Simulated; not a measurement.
Electric field gradients in SrGaSnH

```
Sr Ga Sn H
1.0
     4.48290    0.00000    0.00000
    -2.24145    3.88231    0.00000
     0.00000    0.00000    5.19120
Sr Ga Sn H
1 1 1 1
Direct
  0.00000 0.00000 0.00000
  0.66667 0.33333 0.60060
  0.33333 0.66667 0.45210
  0.66667 0.33333 0.93660
```

Atoms are numbered in the order listed.

The cell is COD entry 4124022, as deposited and not checked against the literature; nothing was relaxed.

Methods: DFT, PBE, all-electron PAW with datasets made for the crystal, scalar-relativistic; DFT, PBE, PAW with the program's default frozen-core files, scalar-relativistic.

For the crystal-made all-electron datasets (AE datasets): a Γ-centred 7×7×5 k mesh, Fermi–Dirac smearing of 0.03 eV, cutoff 360 eV (chosen by the program for this cell), no spin polarisation. PAW takes a cutoff of 420 eV at this cell. The runs share mesh, smearing and spin set-up.

Spin–orbit coupling is left out, which moves gradients at and beside heavy atoms by some per cent and at worst by a factor of two.

Vzz is the principal value of largest size of the traceless field-gradient tensor, in 10²¹ V/m², and η = (Vxx − Vyy)/Vzz with |Vzz| ≥ |Vyy| ≥ |Vxx|.

```
site  site symmetry  Vzz (η), AE datasets       Vzz (η), PAW
 Sr1            3m.       2.57 (η = 0.00)    2.63 (η = 0.00)
 Ga2            3m.       3.40 (η = 0.00)    3.42 (η = 0.00)
 Sn3            3m.     -10.72 (η = 0.00)  -10.94 (η = 0.00)
  H4            3m.       0.38 (η = 0.00)    0.39 (η = 0.00)
```

The Cartesian tensor at Sn3 from AE datasets, in 10²¹ V/m²:

```
  5.36   0.00   0.00
  0.00   5.36   0.00
  0.00   0.00 -10.72
```

Q: Taking Q(Sr-87) = 0.305 b, what quadrupole coupling constant follows at Sr1 from AE datasets?

A: Cq = eQVzz/h = 24.180 MHz × 0.305 × (2.57) = 19 MHz.

Timing: of two timed runs behind this (inputs of 4 atoms), the shorter needed 54 s of wall time and the longer 66 s, on one thread of Arm Neoverse V1. Launch command: `dft run input.yaml --threads 1 --pin off --max-ram 4096MiB --backend cpu --events-out ev --progress --plain --runs-dir out`. The hosts were shared, so the times are rough. The program was a development build.
